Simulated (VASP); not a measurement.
**ScPt under changes of volume**

One of the cells (17.833 Å³/atom); the others are scaled copies at fixed shape and fractional positions:

```
Pt Sc
1.0
     3.29166    0.00000    0.00000
     0.00000    3.29166    0.00000
     0.00000    0.00000    3.29166
Pt Sc
1 1
Direct
  0.00000 0.00000 0.00000
  0.50000 0.50000 0.50000
```

* Program: VASP 6.6.1
* Functional: PBE
* Potentials or basis: VASP PAW PBE potentials, release 64 (Pt, Sc_sv)
* Cutoff: 520 eV
* k mesh: 8 × 8 × 8
* Occupations: fermi-dirac, width 0.05 eV
* Spin: no spin polarisation

```tsv
volume (Å³/atom)	energy over the lowest point (meV/atom)	pressure (GPa)
16.434	?	?
16.784	41.84	11.4
17.133	20.82	7.7
17.833	0.55	1.5
18.182	0.00	-1.2
18.532	5.03	-3.6
```

Problem. What does the run at 16.434 Å³/atom give?

Solution. Energy over the lowest point 71.07 meV/atom; pressure 15.4 GPa.

Worked out: A Birch-Murnaghan fit of order 3 (a polynomial in V^(-2/3)) to the other rows has its minimum at 18.04 Å³/atom with B0 = V·E''(V) = 137 GPa and B' = 4.1. It gives 71.26 meV/atom at 16.434 Å³/atom, against the run's 71.07, and -dE/dV = 15.5 GPa, against 15.4.

Energies are extrapolated to zero smearing.

Cost: 6 timed runs behind this (PBE equation of state; inputs of 2 atoms) needed 15 to 28 s of wall time each (median 18 s), on one MPI rank of Intel Xeon Platinum 8559C (Emerald Rapids). Launch command: `mpirun -np 1 vasp_std > vasp.out`. The hosts were shared, so the times are rough.
